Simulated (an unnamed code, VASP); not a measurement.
# CdSe, level by level in two programs

```
Cd Se
1.0
     0.00000    2.91178    2.91178
     2.91178    0.00000    2.91178
     2.91178    2.91178    0.00000
Cd Se
1 1
Cartesian
  0.0000 0.0000 0.0000
  2.9118 2.9118 2.9118
```

Measurements of this composition are mostly on another form, of space group No. 186.

Single points on this cell with VASP 6.6.1 and the unnamed code. Each row is one pair of runs. Alike in all rows: spin: off; k mesh: 8 × 8 × 8; smearing: fermi-dirac, width 0.05 eV.

```tsv
level	VASP's potentials, cutoff	unnamed code's potentials, cutoff	gap on the k mesh at the Fermi level (eV), VASP	gap on the k mesh at the Fermi level (eV), the unnamed code	pressure (GPa), VASP	pressure (GPa), the unnamed code
LDA	VASP PAW LDA potentials, release 64 (Cd, Se), 520 eV	unnamed-code PAW, 420 eV	none	none	-7.3	-7.7
PBEsol	VASP PAW PBE potentials, release 64 (Cd, Se), 520 eV	unnamed-code PAW, 420 eV	none	?	-5.4	?
r2SCAN	VASP PAW PBE potentials, release 64 (Cd, Se), 520 eV	unnamed-code PAW, 500 eV	none	none	-4.0	-4.2
```

Question: Fill in what the unnamed code gave in row 2.

Answer: gap on the k mesh at the Fermi level (eV): none; pressure (GPa): -5.7.

A gap of «none» marks a metal or a gap that the smearing closes.

Caveats: the PAW data sets were made with another functional, which shifts forces and pressure a little (VASP); the PAW data sets come from PBE, with cores solved anew for the run's functional, which leaves a small shift of forces and pressure (unnamed code).

Wall times: LDA single point in the unnamed code, 0.66 s on 2 threads; r2SCAN single point in the unnamed code, 1.6 s on 2 threads. Between them, the runs used 1 to 2 threads of various Intel Xeon processors. Each time covers all that its run computed. The hosts were shared, and the unnamed code was a development build.
